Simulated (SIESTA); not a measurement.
BiBrO:

```
Bi Br O
1.0
     3.91600    0.00000    0.00000
     0.00000    3.91600    0.00000
     0.00000    0.00000    8.07700
Bi Br O
2 2 2
Cartesian
  1.9580 0.0000 6.8331
  0.0000 1.9580 1.2439
  1.9580 0.0000 2.8027
  0.0000 1.9580 5.2743
  1.9580 1.9580 0.0000
  0.0000 0.0000 0.0000
```

```yaml
Program: SIESTA 5.4.2
Task: single point
Functional: PBEsol
Potentials_or_basis: PseudoDojo 0.4 standard (PBEsol files)
Basis: DZP (energy shift 0.003 Ry; two zetas on semicore shells)
Grid_cutoff: 800 Ry
Energy_shift: 0.003 Ry
k_mesh: 7 × 7 × 4
Occupations: fermi-dirac, width 0.05 eV
Spin: no spin polarisation
```

On this cell: pressure 2.5 GPa; largest force 0.689 eV/Å; band gap on the k mesh 2.01 eV, indirect (least direct gap 2.18 eV).

The same run follows on a disturbed copy (atoms moved at random, drawn with an rms of 0.05 Å):

```
Bi Br O
1.0
     3.91600    0.00000    0.00000
     0.00000    3.91600    0.00000
     0.00000    0.00000    8.07700
Bi Br O
2 2 2
Direct
  0.49895 0.99835 0.83958
  0.00931 0.50260 0.14946
  0.51307 0.99770 0.34601
  0.00121 0.49586 0.65251
  0.50133 0.50282 0.99471
  0.01812 0.00391 0.99955
```

What changes?

The energy moves by +4.1 meV/atom; pressure 2.4 GPa; largest force 0.815 eV/Å; band gap on the k mesh 2.00 eV, indirect (least direct gap 2.19 eV).

Forces on the atoms (eV/Å):
```
Bi   0.248  0.087 -0.347
Bi  -0.105  0.013  0.808
Br  -0.068  0.034 -0.051
Br   0.092  0.049 -0.074
O    0.365 -0.089 -0.016
O   -0.532 -0.095 -0.320
```

Stress tensor (GPa, compression positive):
```
 2.34 -0.01 -1.04
-0.01  3.00 -0.16
-1.04 -0.16  1.89
```

Caveats: spin-orbit coupling is left out, which as a rule narrows the gap of such compounds by several tenths of an eV; an odd mesh through Γ misses points on the zone boundary, where band edges often lie; the basis of atomic orbitals isn't converged, which shifts pressures, moduli and gaps.

Cost: of two timed runs behind this (PBEsol single point; inputs of 6 atoms), the shorter took 1.9 min of wall time and the longer 2.2 min, on one thread of Arm Neoverse V1. Launch command of the longer: `siesta BiBrO.fdf > BiBrO.out 2>&1`. The hosts were shared, so the times are rough.
